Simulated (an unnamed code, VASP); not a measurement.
## FeO (Wuestite), level by level in two programs

```
Fe O
1.0
     0.00000    2.19767    2.19767
     2.19767    0.00000    2.19767
     2.19767    2.19767    0.00000
Fe O
1 1
Direct
  0.00000 0.00000 0.00000
  0.50000 0.50000 0.50000
```

Change from the starting cell: volume scaled by 1.06.

Single points on this cell with VASP 6.6.1 and the unnamed code. Each row is one pair of runs. Alike in all rows: spin: collinear, ferromagnetic start; k mesh: 11 × 11 × 11; smearing: fermi-dirac, width 0.05 eV; VASP's potentials, cutoff: VASP PAW PBE potentials, release 64 (Fe, O), 520 eV.

| level | unnamed code's potentials, cutoff | gap on the k mesh at the Fermi level (eV), VASP | gap on the k mesh at the Fermi level (eV), the unnamed code | pressure (GPa), VASP | pressure (GPa), the unnamed code | net moment per atom (μB), VASP | net moment per atom (μB), the unnamed code |
| --- | --- | --- | --- | --- | --- | --- | --- |
| PBE | unnamed-code PAW, 420 eV | none | none | -9.6 | -9.6 | 2.00 | 2.00 |
| PBE | unnamed-code PAW earlier set, 930 eV | none | none | -9.6 | -9.7 | 2.00 | 2.00 |
| PBE | PseudoDojo stringent (PBE files), 1605 eV | none | none | -9.6 | -10.2 | 2.00 | 2.00 |
| PBEsol | unnamed-code PAW, 420 eV | none | none | -17.0 | -17.1 | 2.00 | 2.00 |

Pressure (GPa): the two programs differ by at most 0.63; net moment per atom (μB): the two programs differ by at most 0.

A gap of «none» marks a metal or a gap that the smearing closes.

Caveats: a cell with one magnetic atom can't hold antiferromagnetic order, which such compounds often take (some rows); semilocal functionals often make such compounds metallic where correlation or magnetic order opens a gap, which also shifts bond lengths (some rows); the PAW data sets were made with another functional, which shifts forces and pressure a little (VASP); the pressure holds a Pulay correction of +0.6 GPa for the finite cutoff (unnamed code); the pressure holds a Pulay correction of +0.7 GPa for the finite cutoff (unnamed code); the PAW data sets come from PBE, with cores solved anew for the run's functional, which leaves a small shift of forces and pressure (unnamed code).

Wall times: PBEsol single point in the unnamed code, 4.8 s on one thread; PBE single point in the unnamed code (3 runs), 3.8 to 5.7 s each on 1 to 2 threads. They ran on various AMD EPYC, Arm Neoverse and Intel Xeon processors. The times give a sense of scale, and aren't a controlled comparison. The hosts were shared, so the times are rough. The unnamed code was a development build.
